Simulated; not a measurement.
# HRh under changes of volume

One of the cells (8.151 Å³/atom); the others are scaled copies at fixed shape and fractional positions:

```
Rh H
1.0
     0.00000    2.01248    2.01248
     2.01248    0.00000    2.01248
     2.01248    2.01248    0.00000
Rh H
1 1
Direct
  0.00000 0.00000 0.00000
  0.50000 0.50000 0.50000
```

The cell comes from a database or a generator and needn't be the stable form of this composition.

```yaml
Program: an electronic-structure code
Functional: PBE
Potentials_or_basis: built-in PAW
Cutoff: "420 eV (not typed: the program's choice for these potentials)"
k_mesh: 11 × 11 × 11
Occupations: fermi-dirac, width 0.05 eV
Spin: no spin polarisation
```

```tsv
volume (Å³/atom)	energy over the lowest point (meV/atom)	pressure (GPa)
7.662	?	?
7.825	15.42	13.4
7.988	4.95	7.6
8.151	0.03	2.5
8.314	0.00	-2.1
8.477	4.39	-6.1
8.640	12.65	-9.8
```

Question: What does the run at 7.662 Å³/atom give?

Answer: Energy over the lowest point 32.08 meV/atom; pressure 19.8 GPa.

Worked out: A Birch-Murnaghan fit of order 3 (a polynomial in V^(-2/3)) to the other rows has its minimum at 8.23 Å³/atom with B0 = V·E''(V) = 230 GPa and B' = 4.9. It gives 32.11 meV/atom at 7.662 Å³/atom, against the run's 32.08, and -dE/dV = 19.7 GPa, against 19.8.

Energies are extrapolated to zero smearing.

Run times: 7 timed runs behind this (PBE single point; inputs of 2 atoms) took 0.54 to 0.69 s of wall time each (median 0.55 s), on 2 threads of Arm Neoverse V1. Launch command: `dft run input.yaml --threads 2 --pin off --max-ram 5120MiB --backend cpu --events-out ev --progress --plain --runs-dir out`. The hosts were shared with other jobs. The program was a development build.
